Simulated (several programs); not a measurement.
**Ba3Cd2Sb4 (C2/m) from semi-empirical methods to plane-wave DFT**

Measured values to be reproduced:
- volume: 34.31 Å³ an atom (120 K; Crystallography Open Database)

Ba3Cd2Sb4 (from a published structure), relaxed with r2SCAN in the unnamed code, was computed with several methods. The symmetry is C2/m (No. 12, monoclinic); conventional cell a = 18.092 Å, b = 4.901 Å, c = 7.792 Å, β = 112.3°, 35.52 Å³ an atom. Ba is surrounded by 7 Sb at 3.57–3.78 Å and 3 Cd at 3.73–3.81 Å; Ba is surrounded by 6 Sb at 3.47–3.49 Å; Cd is surrounded by 4 Sb at 2.93–2.98 Å and 3 Ba at 3.73–3.81 Å; Sb is surrounded by 3 Cd at 2.93–2.98 Å and 4 Ba at 3.47–3.69 Å; Sb is surrounded by 1 Sb at 2.83 Å and 1 Cd at 2.97 Å and 6 Ba at 3.49–3.78 Å. No spin polarisation; the structure comes from an open crystallographic database, the properties from the calculation.

```
CELL_PARAMETERS angstrom
9.04607 -2.45068 -0.00470
9.04607 2.45068 -0.00470
-2.95058 0.00000 7.21228
ATOMIC_POSITIONS crystal
Ba 0.14271 0.14271 0.59008
Ba 0.85729 0.85729 0.40992
Ba 0.00000 0.00000 0.00000
Cd 0.33151 0.33151 0.02995
Cd 0.66849 0.66849 0.97005
Sb 0.20710 0.20710 0.19378
Sb 0.79290 0.79290 0.80622
Sb 0.49645 0.49645 0.31520
Sb 0.50355 0.50355 0.68480
```

Gaps and times are for a single point on this cell; volume and bulk modulus come from each method's own relaxation or energy curve at fixed shape, which is too stiff where a cell has free coordinates or axes. Times are rough, from shared hosts (Arm Neoverse V1; NVIDIA H100 80GB HBM3), and each method has its own mesh and cell size. A double dagger marks a value from a curve with shape and coordinates held. A star marks a curve whose lowest point is an end point. PM7 (MOPAC) treats a cluster of cells at its zone centre, which samples few k points: where these miss a band edge, the gap comes out too large for that reason alone. Gaps from k meshes are read at a limited set of points (mesh, symmetry points, PBE's band edges), so each method's own least gap may be somewhat smaller. xTB and the PM methods were fitted mostly to molecules, and can miss a solid's gap by electronvolts. Minimal bases can be far off for gaps. Times of the plane-wave rungs are withheld (a dash), since they come from other jobs, hosts and meshes; the meshes of hybrids and Hartree-Fock don't converge their gaps to the digits shown. d marks a direct gap, i an indirect one (no mark: not told apart), a dash a value that wasn't computed or didn't pass its checks.

| method | kind | gap (eV) | own volume (Å³/atom) | bulk modulus (GPa) | atoms computed | processor time |
| --- | --- | --- | --- | --- | --- | --- |
| light PBE (260 eV, its own mesh) | light plane-wave | overlap 0.11 | – | – | 9 | 10 s |
| PBE+SOC | semilocal | overlap 0.11 | – | – | 9 | – |
| PBE/SZV (CP2K) | small basis | 0.45 i | 39.67*‡ | – | 9 | – |
| PBE | semilocal | overlap 0.17 | 35.78 | 35‡ | 9 | – |
| PBE/DZVP (CP2K) | small basis | overlap 0.20 | 36.79‡ | 34‡ | 9 | – |
| HSE06 | hybrid | 0.06 i | – | – | 9 | – |
| r2SCAN | semilocal | overlap 0.06 | 35.52 | 39‡ | 9 | – |
| PM7 (MOPAC) | semi-empirical | 2.57 | – | – | cluster | – |

Volumes against r2SCAN's: PBE +0.7 %.

Runs without a result: GFN1-xTB (tblite) (single point), GFN2-xTB (tblite) (single point).

With PBE and r2SCAN the bands overlap or touch, or nearly. Semilocal functionals can close a real gap, so this doesn't show a metal; small gaps of other methods may in turn close between the points read or with spin-orbit coupling, and the solid may be a semimetal.

Comparison with experiment:
- Volume, measured 34.31 Å³ an atom: PBE +4.3 %, r2SCAN +3.5 %.
The calculations are for a static lattice; samples hold vibrations, temperature and, in optical gaps, excitons. A measured value is shown where most reports agree with it, and only for the quantities listed.

Only the rows marked +SOC include spin-orbit coupling.
